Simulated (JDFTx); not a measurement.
CsH:

```
Cs H
1.0
     3.81841    0.00000    0.00000
     0.00000    3.81841    0.00000
     0.00000    0.00000    3.81841
Cs H
1 1
Direct
  0.00000 0.00000 0.00000
  0.50000 0.50000 0.50000
```

The cell comes from a database or a generator and needn't be the stable form of this composition.

* Program: JDFTx 1.7.0 (patched build)
* Task: single point
* Functional: PBE
* Potentials or basis: PseudoDojo-SR-PBE-0.5-standard
* Cutoff: 980 eV
* Density cutoff: 3918 eV
* k mesh: 7 × 7 × 7
* Occupations: fermi-dirac, width 0.05 eV
* Spin: no spin polarisation

On this cell: pressure 0.3 GPa; largest force zero by symmetry; band gap on the k mesh 3.07 eV, indirect (least direct gap 3.18 eV).

The same run follows on a disturbed copy (atoms moved at random, drawn with an rms of 0.05 Å):

```
Cs H
1.0
     3.81841    0.00000    0.00000
     0.00000    3.81841    0.00000
     0.00000    0.00000    3.81841
Cs H
1 1
Direct
  0.98351 0.99981 0.99523
  0.50324 0.49346 0.50538
```

Q: What changes?

A: The energy moves by +0.7 meV/atom; pressure 0.3 GPa; largest force 0.032 eV/Å; band gap on the k mesh 3.08 eV, indirect (least direct gap 3.18 eV).

Forces in eV/Å, atoms in the order of the input:
```
Cs   0.027 -0.009  0.014
H   -0.027  0.009 -0.014
```

Caveats: the empty levels aren't tightly converged; spin-orbit coupling is left out, which moves the levels of the heavy elements; an odd mesh through Γ misses points on the zone boundary, where band edges often lie; forces may be off by hundredths of an eV/Å (some runs).

Cost: of two timed runs behind this (PBE single point; inputs of 2 atoms), the shorter took 83 s of wall time and the longer 11 min, on one thread of Arm Neoverse N1. Launch command: `jdftx -c 1 -i CsH.in -o CsH.out`. The hosts were shared with other jobs, which can slow a run.
